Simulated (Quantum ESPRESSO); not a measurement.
# InP (F-43m): zone-centre phonons

Aim: the zone-centre modes of InP (F-43m).

Main program and level: Quantum ESPRESSO 7.5; DFT LDA, scalar-relativistic, plane waves, PseudoDojo norm-conserving pseudopotentials.

The experiments to compare with:

“Universal growth of ultra-thin III–V semiconductor single crystals” (2020, pmc:7414113) reports for InP, zinc blende, by Raman, 532 nm excitation (bulk InP reference crystal): Raman mode (TO, bulk) 306 cm⁻¹ [bulk reference spectrum shown in the supplement; assignment to TO implied by order].

The database entry behind the starting cell differs from later determinations by our own check (0.1 to 0.3 % short, probably kX units), so it need not match the best structure at ambient conditions.

### 1. Starting point

It takes space group F-43m (No. 216, cubic). Conventional cell: a = 5.861 Å, b = 5.861 Å, c = 5.861 Å, α = 90.00°, β = 90.00°, γ = 90.00°. Nearest to In lie 4 P at 2.54 Å. Nearest to P lie 4 In at 2.54 Å. Farther neighbours are not listed.

### 2. A first look

A cheap run with smearing and empty bands tells whether the crystal has a gap, which decides between fixed occupations and smearing later on.

Input file probe.in:

```
&CONTROL
  calculation = 'scf'
  prefix      = 'x'
  outdir      = './tmp'
  pseudo_dir  = './pseudo'
  tprnfor     = .true.
  tstress     = .true.
  verbosity   = 'high'
/
&SYSTEM
  ibrav       = 2
  celldm(1)   = 11.07568482
  nat         = 2
  ntyp        = 2
  ecutwfc     = 77.0
  occupations = 'smearing'
  smearing    = 'gaussian'
  degauss     = 0.01
/
&ELECTRONS
  conv_thr         = 1.0d-07
  mixing_beta      = 0.7
  electron_maxstep = 100
/
ATOMIC_SPECIES
 In    114.8180  In.upf
 P      30.9738  P.upf
ATOMIC_POSITIONS crystal
 In     0.000000000   0.000000000   0.000000000
 P      0.250000000   0.250000000   0.250000000
K_POINTS automatic
 6 6 6 1 1 1
```

On the command line:

```console
OMP_NUM_THREADS=1 mpirun -n 4 pw.x -nk 4 -in probe.in > probe.out
```

What it wrote:

```text
[banners, grids, parts of the stress and lines that vanish by symmetry left out]
Program PWSCF v.7.5
     bravais-lattice index     =            2
     lattice parameter (alat)  =      11.0757  a.u.
[...]
kinetic-energy cutoff     =      77.0000  Ry
     charge density cutoff     =     308.0000  Ry
     scf convergence threshold =      1.0E-07
[...]
Exchange-correlation= SLA  PW   NOGX NOGC
                           (   1   4   0   0   0   0   0)
[...]
24 Sym. Ops. (no inversion) found
[...]
(     0          1          0      )
                  (     0          0          1      )
[...]
(  0.0000000  1.0000000  0.0000000 )
                  (  0.0000000  0.0000000  1.0000000 )
[...]
(     1          0         -1      )
                  (     0          0         -1      )
[...]
(  0.0000000  1.0000000  0.0000000 )
[...]
(    -1          0          1      )
                  (    -1          0          0      )
[...]
(  0.0000000  0.0000000  1.0000000 )
                  (  0.0000000 -1.0000000  0.0000000 )
[...]
number of k points=    28  Gaussian smearing, width (Ry)=  0.0100
[...]
End of self-consistent calculation
[...]
the Fermi energy is     7.5206 ev
!    total energy              =    -146.43857096 Ry
[...]
convergence has been achieved in   6 iterations
[...]
atom    1 type  1   force =    -0.00000000    0.00000000   -0.00000000
     atom    2 type  2   force =     0.00000000   -0.00000000    0.00000000
[...]
Total force =     0.000000     Total SCF correction =     0.000000
[...]
total   stress  (Ry/bohr**3)                   (kbar)     P=      -13.73
[...]
XML data file, charge density, pseudopotentials, collected wavefunctions

   JOB DONE.
```

The job ended after 5.9 s (4 MPI ranks of Arm Neoverse V1, shared host).

Numbers from this step:

- volume per atom: 25.17 Å³
- pressure: -1.373 GPa
- gap on the k-mesh: 1.298 eV

A gap of 1.3 eV opens on this mesh, so the crystal is taken as an insulator; the start stands at -1.4 GPa.

### 3. Relaxing the cell and atoms

The relaxation runs at a cutoff a fifth above that of the response, since stress converges more slowly with the basis than frequencies do. Forces and stress are brought to rest with tight thresholds.

Input file relax.in:

```
&CONTROL
  calculation   = 'vc-relax'
  prefix        = 'x'
  outdir        = './tmp'
  pseudo_dir    = './pseudo'
  tprnfor       = .true.
  tstress       = .true.
  forc_conv_thr = 2.0d-05
  etot_conv_thr = 1.0d-07
  nstep         = 40
/
&SYSTEM
  ibrav       = 2
  celldm(1)   = 11.07568482
  nat         = 2
  ntyp        = 2
  ecutwfc     = 92
  occupations = 'fixed'
  nbnd        = 11
/
&ELECTRONS
  conv_thr         = 1.0d-11
  mixing_beta      = 0.7
  electron_maxstep = 100
/
&IONS
/
&CELL
  press_conv_thr = 0.2
/
ATOMIC_SPECIES
 In    114.8180  In.upf
 P      30.9738  P.upf
ATOMIC_POSITIONS crystal
 In     0.000000000   0.000000000   0.000000000
 P      0.250000000   0.250000000   0.250000000
K_POINTS automatic
 8 8 8 1 1 1
```

On the command line:

```console
OMP_NUM_THREADS=1 mpirun -n 4 pw.x -nk 4 -in relax.in > relax.out
```

What it wrote:

```text
[banners, grids, parts of the stress and lines that vanish by symmetry left out]
[banner, memory and clock lines left out]
Program PWSCF v.7.5

[...]
kinetic-energy cutoff     =      92.0000  Ry
     charge density cutoff     =     368.0000  Ry
     scf convergence threshold =      1.0E-11
[...]
energy convergence thresh.=      1.0E-07
     force convergence thresh. =      2.0E-05
     press convergence thresh. =      2.0E-01
     Exchange-correlation= SLA  PW   NOGX NOGC
                           (   1   4   0   0   0   0   0)
[...]
24 Sym. Ops. (no inversion) found
[...]
number of k points=    60
[...]
End of self-consistent calculation
[...]
highest occupied, lowest unoccupied level (ev):     6.8285    7.9002
!    total energy              =    -146.43860102 Ry
[...]
convergence has been achieved in  11 iterations
[...]
atom    1 type  1   force =     0.00000000    0.00000000   -0.00000000
     atom    2 type  2   force =    -0.00000000   -0.00000000    0.00000000
     Total force =     0.000000     Total SCF correction =     0.000000
[...]
total   stress  (Ry/bohr**3)                   (kbar)     P=      -13.32
[...]
number of bfgs steps    =   0
[...]
CELL_PARAMETERS (alat= 11.07568482)
[...]
ATOMIC_POSITIONS (crystal)
In              -0.0000000000        0.0000000000        0.0000000000
P                0.2500000000        0.2500000000        0.2500000000
[...]
New effective cutoffs (rho, wfc):  368.55   92.41
[...]
End of self-consistent calculation
[...]
highest occupied, lowest unoccupied level (ev):     6.9156    8.0161
!    total energy              =    -146.43877469 Ry
[...]
convergence has been achieved in   5 iterations
[...]
atom    1 type  1   force =     0.00000000    0.00000000    0.00000000
     atom    2 type  2   force =     0.00000000    0.00000000   -0.00000000
     Total force =     0.000000     Total SCF correction =     0.000000
[...]
total   stress  (Ry/bohr**3)                   (kbar)     P=       -8.84
[...]
number of bfgs steps    =   1
[...]
CELL_PARAMETERS (alat= 11.07568482)
[...]
ATOMIC_POSITIONS (crystal)
In               0.0000000000        0.0000000000       -0.0000000000
P                0.2500000000        0.2500000000        0.2500000000
[...]
New effective cutoffs (rho, wfc):  371.07   93.05
[...]
End of self-consistent calculation
[...]
highest occupied, lowest unoccupied level (ev):     7.0478    8.1923
!    total energy              =    -146.43889989 Ry
[...]
convergence has been achieved in   8 iterations
[...]
atom    1 type  1   force =     0.00000000   -0.00000000    0.00000000
     atom    2 type  2   force =     0.00000000   -0.00000000    0.00000000
     Total force =     0.000000     Total SCF correction =     0.000000
[...]
total   stress  (Ry/bohr**3)                   (kbar)     P=       -1.82
[...]
number of bfgs steps    =   2
[...]
CELL_PARAMETERS (alat= 11.07568482)
[...]
ATOMIC_POSITIONS (crystal)
[...]
New effective cutoffs (rho, wfc):  371.72   93.21
[...]
End of self-consistent calculation
[...]
highest occupied, lowest unoccupied level (ev):     7.0821    8.2380
!    total energy              =    -146.43890520 Ry
[...]
convergence has been achieved in   7 iterations
[...]
atom    1 type  1   force =     0.00000000    0.00000000    0.00000000
     atom    2 type  2   force =     0.00000000    0.00000000   -0.00000000
     Total force =     0.000000     Total SCF correction =     0.000000
[...]
total   stress  (Ry/bohr**3)                   (kbar)     P=        0.04
[...]
number of bfgs steps    =   3
[...]
small trust_radius: resetting bfgs history
[...]
CELL_PARAMETERS (alat= 11.07568482)
[...]
ATOMIC_POSITIONS (crystal)
[...]
New effective cutoffs (rho, wfc):  371.72   93.21
[...]
End of self-consistent calculation
[...]
highest occupied, lowest unoccupied level (ev):     7.0818    8.2376
!    total energy              =    -146.43890520 Ry
[...]
convergence has been achieved in   3 iterations
[...]
atom    1 type  1   force =     0.00000000    0.00000000    0.00000000
     atom    2 type  2   force =    -0.00000000   -0.00000000   -0.00000000
     Total force =     0.000000     Total SCF correction =     0.000000
[...]
total   stress  (Ry/bohr**3)                   (kbar)     P=        0.03
[...]
bfgs converged in   5 scf cycles and   4 bfgs steps
[...]
End of BFGS Geometry Optimization
     Final enthalpy           =    -146.4389051998 Ry
     File ./tmp/x.bfgs deleted, as requested
[...]
CELL_PARAMETERS (alat= 11.07568482)
[...]
ATOMIC_POSITIONS (crystal)
In               0.0000000000        0.0000000000       -0.0000000000
P                0.2500000000        0.2500000000        0.2500000000
[...]
Final scf calculation at the relaxed structure.
[...]
kinetic-energy cutoff     =      92.0000  Ry
     charge density cutoff     =     368.0000  Ry
     scf convergence threshold =      1.0E-13
[...]
press convergence thresh. =      2.0E-01
     Exchange-correlation= SLA  PW   NOGX NOGC
                           (   1   4   0   0   0   0   0)
[...]
24 Sym. Ops. (no inversion) found
[...]
number of k points=    60
[...]
c_bands:  1 eigenvalues not converged
     c_bands:  1 eigenvalues not converged
     c_bands:  1 eigenvalues not converged
     c_bands:  1 eigenvalues not converged
[...]
c_bands:  1 eigenvalues not converged
     c_bands:  1 eigenvalues not converged
[...]
End of self-consistent calculation
[...]
highest occupied, lowest unoccupied level (ev):     7.0818    8.2376
!    total energy              =    -146.43890365 Ry
[...]
convergence has been achieved in  13 iterations
[...]
atom    1 type  1   force =    -0.00000000    0.00000000   -0.00000000
     atom    2 type  2   force =     0.00000000   -0.00000000    0.00000000
     Total force =     0.000000     Total SCF correction =     0.000000
[...]
total   stress  (Ry/bohr**3)                   (kbar)     P=        0.03
[...]
XML data file, charge density, pseudopotentials, collected wavefunctions
```

Elapsed: 80 s, on 4 MPI ranks; 5.3 min of CPU time.

Relaxation path:

```
step  energy less that of the first step (eV)  largest force (eV/Å)  pressure (GPa)  volume (Å³)
   1                                   0.0000                0.0000           -1.33        50.33
   2                                  -0.0024                0.0000           -0.88        49.99
   3                                  -0.0041                0.0000           -0.18        49.48
   4                                  -0.0041                0.0000            0.00        49.35
   5                                  -0.0041                0.0000            0.00        49.35
   6                                  -0.0041                0.0000            0.00        49.35
```

```
conventional cell, symmetrised  before  after  change
                         a (Å)   5.861  5.823  -0.7 %
                         b (Å)   5.861  5.823  -0.7 %
                         c (Å)   5.861  5.823  -0.7 %
              volume (Å³/atom)   25.17  24.68  -1.9 %
```

Final coordinates:

```
In P
1.0
    -2.91138    0.00000    2.91138
     0.00000    2.91138    2.91138
    -2.91138    2.91138    0.00000
In P
1 1
Direct
  0.00000 0.00000 0.00000
  0.25000 0.25000 0.25000
```

The last row of the table of steps is pw.x's closing run on a basis chosen anew for the final cell, so its energy can jump.

Read from the output:

| Item | Value |
| --- | --- |
| volume per atom | 24.68 Å³ |
| pressure | 0.003000 GPa |
| gap on the k-mesh | 1.156 eV |

The volume changes by -1.9 % from the cell with which this run began.

### 4. Ground state

Perturbation theory inherits every error of the wavefunctions, so the threshold is set near the limit of the arithmetic. With a gap, occupations are fixed, which also allows the response to an electric field.

Input file scf.in:

```
&CONTROL
  calculation = 'scf'
  prefix      = 'x'
  outdir      = './tmp'
  pseudo_dir  = './pseudo'
  tprnfor     = .true.
  tstress     = .true.
/
&SYSTEM
  ibrav       = 2
  celldm(1)   = 11.00340652
  nat         = 2
  ntyp        = 2
  ecutwfc     = 77.0
  occupations = 'fixed'
  nbnd        = 11
/
&ELECTRONS
  conv_thr         = 1.0d-12
  mixing_beta      = 0.7
  electron_maxstep = 100
/
ATOMIC_SPECIES
 In    114.8180  In.upf
 P      30.9738  P.upf
ATOMIC_POSITIONS crystal
 In     0.000000000   0.000000000   0.000000000
 P      0.250000000   0.250000000   0.250000000
K_POINTS automatic
 8 8 8 1 1 1
```

On the command line:

```console
OMP_NUM_THREADS=1 mpirun -n 4 pw.x -nk 4 -in scf.in > scf.out
```

What it wrote:

```text
[banners, grids, parts of the stress and lines that vanish by symmetry left out]
[banner, memory and clock lines left out]
Program PWSCF v.7.5

[...]
kinetic-energy cutoff     =      77.0000  Ry
     charge density cutoff     =     308.0000  Ry
     scf convergence threshold =      1.0E-12
[...]
Exchange-correlation= SLA  PW   NOGX NOGC
                           (   1   4   0   0   0   0   0)
[...]
24 Sym. Ops. (no inversion) found
[...]
number of k points=    60
[...]
c_bands:  1 eigenvalues not converged
[...]
End of self-consistent calculation
[...]
highest occupied, lowest unoccupied level (ev):     7.0818    8.2376
!    total energy              =    -146.43887900 Ry
[...]
convergence has been achieved in  10 iterations
[...]
atom    1 type  1   force =     0.00000000    0.00000000    0.00000000
     atom    2 type  2   force =     0.00000000    0.00000000    0.00000000
     Total force =     0.000000     Total SCF correction =     0.000000
[...]
total   stress  (Ry/bohr**3)                   (kbar)     P=       -0.00
[...]
XML data file, charge density, pseudopotentials, collected wavefunctions
```

Elapsed: 16 s, on 4 MPI ranks.

This step gave:

```yaml
pressure: 0 GPa
```

The cell stands at 0 GPa, close enough for phonons.

(Continued in part 2 of 4.)

[Host names and launcher messages were left out of these logs when they were recorded.]

[Logs are printed without paths, hosts, clocks, repeated set-up lines and the standing remarks that a program may print on its own settings, such as how far it seeks lower states.]

[Hosts, paths, dates, database ids (printed as entryN), source tags and the programs' standing remarks are cut or masked in the printed files.]
